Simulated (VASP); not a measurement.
Set up this calculation in VASP 6.6.1, as the native input.

* Task: relaxation of cell and atoms
* Functional: BLYP
* Dispersion: D3(BJ)
* Potentials or basis: VASP PAW PBE potentials, release 64 (Hg, S)
* Cutoff: 600 eV
* k mesh: 8 × 8 × 8
* Occupations: fermi-dirac, width 0.05 eV
* Spin: no spin polarisation
* Further INCAR settings: ALGO = Normal; EDIFF = 1e-06; IBRION = 2; EDIFFG = -0.02; NSW = 60; ISIF = 3

The structure of HgS lies in POSCAR:

```
HgS
1.0
    0.0000000000      2.9258500000      2.9258500000
    2.9258500000      0.0000000000      2.9258500000
    2.9258500000      2.9258500000      0.0000000000
Hg S
1 1
Direct
    0.0000000000      0.0000000000      0.0000000000
    0.7500000000      0.7500000000      0.7500000000
```

Measurements of this composition are mostly on another form, of space group No. 152.

These files were run (other wordings do the same):

INCAR

```
SYSTEM = HgS
AGGAC = 1.0
AGGAX = 1.0
ALDAC = 0.0
ALDAX = 1.0
ALGO = Normal
EDIFF = 1E-6
EDIFFG = -0.02
ENCUT = 600
GGA = B5
IBRION = 2
ISIF = 3
ISMEAR = -1
IVDW = 12
LASPH = .TRUE.
LCHARG = .FALSE.
LREAL = .FALSE.
LWAVE = .FALSE.
NELM = 60
NSW = 60
PREC = Accurate
SIGMA = 0.05
VDW_A1 = 0.4298
VDW_A2 = 4.2359
VDW_S6 = 1.0
VDW_S8 = 2.6996
```

KPOINTS

```
k-points
0
G
  8 8 8
  0 0 0
```

Potentials or basis: VASP PAW PBE potentials, release 64 (Hg, S).

The run is started by

```bash
$ cat potpaw_PBE.64/Hg/POTCAR potpaw_PBE.64/S/POTCAR > POTCAR
$ mpirun -np 1 vasp_std > vasp.out
```

It gave:

| Item | Value |
| --- | --- |
| Relaxed volume | 26.60 Å³/atom |
| Relaxed cell | a = 4.222 Å, b = 4.222 Å, c = 4.222 Å, α = 60.00°, β = 60.00°, γ = 60.00° |
| Space group after relaxing (to 0.05 Å) | F-43m (No. 216) |
| Energy gained by relaxing | 17.2 meV/atom |
| Ionic steps | 3 |
| Pressure after relaxing | 0.0 GPa |
| Band gap on the k mesh | none (metal or under the smearing width) |
| Dispersion energy per atom | -0.661 eV |

Caveat: the PAW data sets were made with another functional, which shifts forces and pressure a little; pairwise dispersion overbinds metals, which lowers pressure and volume.

Run time: 2.7 min on 1 thread of AMD EPYC 7R43 64-Core Processor (Zen 3), with other jobs on the host, peak memory 0.17 GiB.
